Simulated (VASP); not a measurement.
# Settings for ZnO: self-consistent run

ZnO, P1 (no. 1), 4 atoms in the cell. PBE; PAW potentials Zn, O (PBE set). VASP 6.6.1. The atoms are moved at random off their ideal places.

Wanted: energy within 1 meV/atom; forces within 0.005 eV/Å; pressure within 0.1 GPa.

POSCAR:
```
ZnO
1.0
    3.2493080000      0.0000000000      0.0000000000
   -1.6246540000      2.8139832727      0.0000000000
    0.0000000000      0.0000000000      5.2057090000
Zn O
2 2
Direct
    0.6649010000      0.3325990000      0.0005780000
    0.3264960000      0.6638080000      0.5027940000
    0.3278260000      0.6650260000      0.8820290000
    0.6623960000      0.3266760000      0.3767380000
```

## FFT grids and symmetry tolerance typed by hand

| FFT grids and symmetry tolerance typed by hand | Energy less reference (meV/atom) | Forces, largest deviation (eV/Å) | Pressure (GPa) | SCF iterations |
|---|---|---|---|---|
| default | 0.0 | 0.0000 | 6.04 | 17 |
| NGX, NGY, NGZ = 32, 32, 52 | 0.0 | 0.0007 | 6.04 | 17 |
| NGX, NGY, NGZ = 20, 20, 32 | 0.0 | 0.0011 | 6.04 | 17 |
| NGX, NGY, NGZ = 16, 16, 26 | -1.4 | 0.0029 | 6.16 | 17 |
| NGX, NGY, NGZ = 14, 14, 22 | -5.8 | 0.0186 | 6.25 | 17 |
| NGXF, NGYF, NGZF = 38, 38, 60 | 0.0 | 0.0015 | 6.03 | 17 |
| NGXF, NGYF, NGZF = 74, 74, 118 | 0.0 | 0.0008 | 6.04 | 17 |
| SYMPREC = 0.001 | 0.0 | 0.0000 | 6.04 | 17 |
| SYMPREC = 1e-08 | 0.0 | 0.0000 | 6.04 | 17 |
| EWALD_CUTOFF = 2.0 | -4806.0 | 3.3151 | -111.86 | 17 |
| EWALD_CUTOFF = 8.0 | 0.0 | 0.0000 | 6.04 | 17 |

Chosen: NGX, NGY, NGZ = 20, 20, 32; it ran faster than the first row here, though the host's load varied.

## The input

INCAR:
```
SYSTEM = ZnO
  ALGO = Normal
  EDIFF = 1E-7
  ENCUT = 520
  ISIF = 2
  ISMEAR = 0
  LASPH = .True.
  LCHARG = .False.
  LREAL = .False.
  LWAVE = .False.
  NELM = 100
  NGX = 20
  NGY = 20
  NGZ = 32
  PREC = Accurate
  SIGMA = 0.02
```

KPOINTS:
```
k-points
0
Gamma
  8 8 5
```

Commands:
```
cat potpaw_PBE.64/Zn/POTCAR potpaw_PBE.64/O/POTCAR > POTCAR
mpirun -np 1 vasp_std > vasp.out
```

The chosen input took VASP 6.6.1 49 s on 1 core (AMD EPYC 9R45 (Zen 5)), a shared host.
